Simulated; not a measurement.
The system is HfTe2.

```
CELL_PARAMETERS angstrom
3.99240 0.00000 0.00000
-1.99620 3.45752 0.00000
0.00000 0.00000 7.03236
ATOMIC_POSITIONS crystal
Hf 0.00000 0.00000 0.00000
Te 0.66667 0.33333 0.75270
Te 0.33333 0.66667 0.24730
```

The cell is a database's computed one.

```yaml
Program: an electronic-structure code
Task: relaxation of cell and atoms
Functional: rPW86-PBE
Potentials_or_basis: built-in PAW
Cutoff: "420 eV (not typed: the program's choice for these potentials)"
k_mesh: 8 × 8 × 4
Occupations: fermi-dirac, width 0.05 eV
Spin: no spin polarisation
```

At the start: volume 32.36 Å³/atom.

**Question.** Where does the relaxation end?

**Answer.** It ends after 7 steps and the volume is 35.08 Å³/atom (+8.4 %); space group P-3m1 (No. 164, to 0.05 Å).

Step by step:
```tsv
step	energy change (eV)	largest force (eV/Å)	volume (Å³)
1	0.0000	0.5243	97.07
2	-0.0558	0.0089	100.85
3	-0.0597	0.0745	104.97
4	-0.0616	0.0028	104.56
5	-0.0619	0.0027	104.82
6	-0.0620	0.0020	105.25
7	-0.0639	0.0020	105.25
```

Final structure:
```
Hf Te
1.0
     4.08051    0.00000    0.00000
    -2.04026    3.53383    0.00000
     0.00000    0.00000    7.29928
Hf Te
1 2
Direct
  0.00000 0.00000 0.00000
  0.66667 0.33333 0.75837
  0.33333 0.66667 0.24163
```

Caveat: the plane-wave basis is chosen anew once the cell has moved, so the energies of steps on either side of that aren't comparable; the PAW data sets come from PBE, with cores solved anew for the run's functional, which leaves a small shift of forces and pressure.

Cost: the rPW86-PBE cell relaxation behind this (3 atoms in its input) needed 28 s (wall time) on 2 threads of Arm Neoverse V1, with a peak memory of 0.46 GiB. Command: `dft run input.yaml --threads 2 --pin off --max-ram 5120MiB --backend cpu --events-out ev --progress --plain --runs-dir out`. The host was shared, so the time is rough. The program was a development build.
